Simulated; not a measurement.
Varying the input for AgCl

All trials start from this input:

```yaml
crystal:
  lattice:
    - [3.433973, 0.0, 0.0]
    - [0.0, 3.433973, 0.0]
    - [0.0, 0.0, 3.433973]
  atoms:
    - { symbol: Ag, position: [0.0, 0.0, 0.0] }
    - { symbol: Cl, position: [0.5, 0.5, 0.5] }
basis:
  ecutwfc: 420
kpoints:
  mp_grid: { grid: [4, 4, 4] }
hamiltonian:
  xc: pbe
scf:
  occupations: { method: gaussian, width: 0.1 }
output:
  forces: true
  stress: true
  eigenvalues: true
```

Command:

```bash
dft run input.yaml --threads 1 --pin off --max-ram 1331MiB --backend cpu --events-out ev --progress --plain --runs-dir out
```

The run converges in 6 SCF iterations on 10 irreducible k-points: pressure 0.11 GPa, gap on the sampled k-points 0.56 eV.

Settings here are deliberately varied, not converged. Each trial's input is given as a difference from the reference's; energies are extrapolated to zero smearing where there is one, and pressure is positive in compression. Charged cells sit in a uniform background, and their pressures hang on that convention.

Trial 1:

```diff
+total_charge: 0.25
 kpoints:
-  mp_grid: { grid: [4, 4, 4] }
+  mp_grid: { grid: [2, 2, 2], shift: [0.5, 0.5, 0] }
 scf:
+  lower_state_search: "off"
```

The run converges in 7 SCF iterations on 2 irreducible k-points: pressure -3.98 GPa (with the neutralising background of the charged cell), no gap. It warns that the mesh lowers the symmetry.

Trial 2 (origin moved):

```diff
 crystal:
   atoms:
-    - { symbol: Ag, position: [0.0, 0.0, 0.0] }
-    - { symbol: Cl, position: [0.5, 0.5, 0.5] }
+    - { symbol: Ag, position: [0.237, 0.189, 0.668] }
+    - { symbol: Cl, position: [0.737, 0.689, 1.168] }
 basis:
-  ecutwfc: 420
+  ecutwfc: "30 Ry"
 kpoints:
-  mp_grid: { grid: [4, 4, 4] }
+  mp_grid: { grid: [2, 2, 2], shift: [0.5, 0.5, 0.5] }
 hamiltonian:
-  xc: pbe
+  xc: r2scan
 scf:
+  lower_state_search: standard
+  n_extra_bands: 1
+  eigensolver: { mixed_precision: false }
+  max_iter: 40
```

The run converges in 6 SCF iterations on 1 irreducible k-point: pressure -6.45 GPa, gap on the sampled k-points 5.21 eV. It warns that the cutoff lies under the recommended one, 500 eV for these potentials.

Trial 3:

```diff
 basis:
-  ecutwfc: 420
+  ecutwfc: "24 Ha"
 hamiltonian:
+  dispersion: d4
 output:
+  populations: true
```

The run converges in 6 SCF iterations on 10 irreducible k-points: pressure -2.40 GPa, gap on the sampled k-points 0.56 eV.

Trial 4:

```diff
 basis:
+  ecutrho_ratio: 8
 hamiltonian:
-  xc: pbe
+  xc: blyp
 scf:
-  occupations: { method: gaussian, width: 0.1 }
+  occupations: { method: gaussian }
```

The run converges in 6 SCF iterations on 10 irreducible k-points: pressure 4.25 GPa, gap on the sampled k-points 0.60 eV.

Trial 5:

```diff
 crystal:
   atoms:
-    - { symbol: Ag, position: [0.0, 0.0, 0.0] }
+    - { symbol: Ag, position: [0.0, 0.0, 0.0], spin: 1.0 }
 hamiltonian:
-  xc: pbe
+  xc: lda
 scf:
+  lower_state_search: "off"
+  max_iter: 61
 output:
+  populations: true
+magnetization:
+  spin_polarized: true
+  magnetic_field: 10
+relaxation: {}
```

The program refuses the input:

```text
Error: YAML parse error: error: line 27 column 1: unknown field `relaxation`, expected one of crystal, accuracy, basis, kpoints, hamiltonian, magnetization, projection, total_charge, correlation, batch, efield, external_charges, scf, relax, neb, saddle, md, ramp, phonons, dielectric, real_time …
```

Next try, without the unknown key:

```diff
-relaxation: {}
```

The run converges in 18 SCF iterations on 10 irreducible k-points: pressure -7.33 GPa, gap on the sampled k-points 0.26 eV, cell moment 0.00 μB (in the typed magnetic field). It warns that the starting moments were lost.

Trial 6:

```diff
 basis:
-  ecutwfc: 420
+  ecutwfc: "40 Ry"
+  ecutrho_ratio: 3
 scf:
-  occupations: { method: gaussian, width: 0.1 }
+  occupations: { method: cold }
```

The run converges in 7 SCF iterations on 10 irreducible k-points: energy 1.35 meV per atom below the reference, pressure 0.12 GPa, gap on the sampled k-points 0.56 eV. It warns that the density cutoff lies under the recommended one.

Wall time of the runs with 2 atoms in the input, where recorded: PBE single point (3 runs), 1.4 to 4.5 s each; BLYP single point, 3 s; PBE+D4 single point, 3 s; r2SCAN single point, 5 s; LDA single point, 6.8 s. They ran on one thread (processor not recorded). Each time covers all that its run computed. The program was a development build.
